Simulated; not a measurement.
The system is SiO2.

```
Si O
1.0
    -2.47729    2.47729    3.65567
     2.47729   -2.47729    3.65567
     2.47729    2.47729   -3.65567
Si O
2 4
Direct
  0.75000 0.25000 0.50000
  0.00000 0.00000 0.00000
  0.87500 0.02821 0.65321
  0.77821 0.12500 0.15321
  0.97179 0.62500 0.84679
  0.37500 0.22179 0.34679
```

The cell comes from a database or a generator and needn't be the stable form of this composition.

```yaml
Program: an electronic-structure code
Task: relaxation of cell and atoms
Functional: BLYP
Potentials_or_basis: built-in PAW
Cutoff: "420 eV (not typed: the program's choice for these potentials)"
k_mesh: 8 × 8 × 8
Occupations: fermi-dirac, width 0.05 eV
Spin: no spin polarisation
```

At the start: volume 14.96 Å³/atom.

**Question.** How do energy, volume and symmetry change on relaxing?

**Answer.** It ends after 12 steps and the volume is 16.11 Å³/atom (+7.7 %); space group I-42d (No. 122, to 0.05 Å).

The path:
| step | energy change (eV) | largest force (eV/Å) | volume (Å³) |
| --- | --- | --- | --- |
| 1 | 0.0000 | 0.2784 | 89.74 |
| 2 | -0.0324 | 0.1133 | 91.42 |
| 3 | -0.0406 | 0.0499 | 93.42 |
| 4 | -0.0408 | 0.0173 | 94.07 |
| 5 | -0.0391 | 0.0070 | 94.74 |
| 6 | -0.0387 | 0.0005 | 94.91 |
| 7 | -0.0387 | 0.0000 | 94.91 |
| 8 | -0.0656 | 0.0001 | 94.91 |
| 9 | -0.0629 | 0.0036 | 96.20 |
| 10 | -0.0682 | 0.0038 | 96.20 |
| 11 | -0.0667 | 0.0000 | 96.64 |
| 12 | -0.0683 | 0.0000 | 96.64 |

Final structure:
```xyz
6
Lattice="-2.5529 2.5529 3.7071 2.5529 -2.5529 3.7071 2.5529 2.5529 -3.7071" Properties=species:S:1:pos:R:3 pbc="T T T"
Si    0.0000    2.5529    1.8535
Si    0.0000    0.0000    0.0000
O    -0.3989    3.8294    0.9268
O    -1.2765    2.1541    2.7803
O     1.2765    2.9518    2.7803
O     0.3989    1.2765    0.9268
```

Caveat: the plane-wave basis is chosen anew once the cell has moved, so the energies of steps on either side of that aren't comparable; the pressure holds a Pulay correction of +0.6 GPa for the finite cutoff; the PAW data sets come from PBE, with cores solved anew for the run's functional, which leaves a small shift of forces and pressure.

Timing: a run of the BLYP cell relaxation behind this (6 atoms in its input) took 82 s of wall time on 2 threads of Arm Neoverse V1, with a peak memory of 0.41 GiB. The command was `dft run input.yaml --threads 2 --pin off --max-ram 5632MiB --backend cpu --events-out ev --progress --plain --runs-dir out`. The host was shared, and the program was a development build.
